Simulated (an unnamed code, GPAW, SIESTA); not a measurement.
**MgS3: programs and potentials compared**

```
S Mg
1.0
     4.23063    0.00000    0.00000
     0.00000    4.83045    0.00000
     0.00000    0.00000    3.66443
S Mg
3 1
Direct
  0.50000 0.50000 0.65472
  0.00000 0.00000 0.34525
  0.50000 0.00000 0.55686
  0.00000 0.50000 0.10984
```

The cell comes from a database or a generator and needn't be the stable form of this composition.

Alike in all runs: task single point; functional PBEsol; k mesh 6 × 6 × 7; occupations fermi-dirac, width 0.05 eV; no spin polarisation; no spin-orbit coupling. Pressure is positive in compression and, in plane waves, holds the error of the finite cutoff.

| program and potentials | plane-wave cutoff (eV) | notes | pressure (GPa) | largest force (eV/Å) |
| --- | --- | --- | --- | --- |
| SIESTA, files PseudoDojo sr-pbesol-0.4.1-standard, DZP (energy shift 0.003 Ry; two zetas on semicore shells) | - | atomic basis | -0.48 | 0.166 |
| unnamed code, all-electron LAPW, scalar-relativistic | - | - | -1.79 | 0.058 |
| GPAW, PAW data sets generated for this functional | 800 | - | -1.76 | 0.060 |

Force on atom 3 (S), eV/Å:

| program and potentials | x | y | z |
| --- | --- | --- | --- |
| SIESTA, files PseudoDojo sr-pbesol-0.4.1-standard, DZP (energy shift 0.003 Ry; two zetas on semicore shells) | 0.000 | 0.000 | 0.166 |
| unnamed code, all-electron LAPW, scalar-relativistic | 0.000 | 0.000 | 0.030 |
| GPAW, PAW data sets generated for this functional | 0.000 | 0.000 | 0.039 |

The pressure spans -1.79 (unnamed code, all-electron LAPW, scalar-relativistic) to -0.48 GPa (SIESTA, files PseudoDojo sr-pbesol-0.4.1-standard, DZP (energy shift 0.003 Ry; two zetas on semicore shells)), with all-electron results at -1.79. Rows in atomic bases carry the error of their basis and grid, which can be large.

The functional is the same throughout but for its coding, so the spread measures potentials, basis and numerics; runs on potential files found faulty are left out.

Wall-clock times with 4 atoms in the input: PBEsol single point in the unnamed code, 27 s on 2 threads of Arm Neoverse V2. Each time covers all that its run computed. The hosts were shared with other jobs. The unnamed code was a development build.
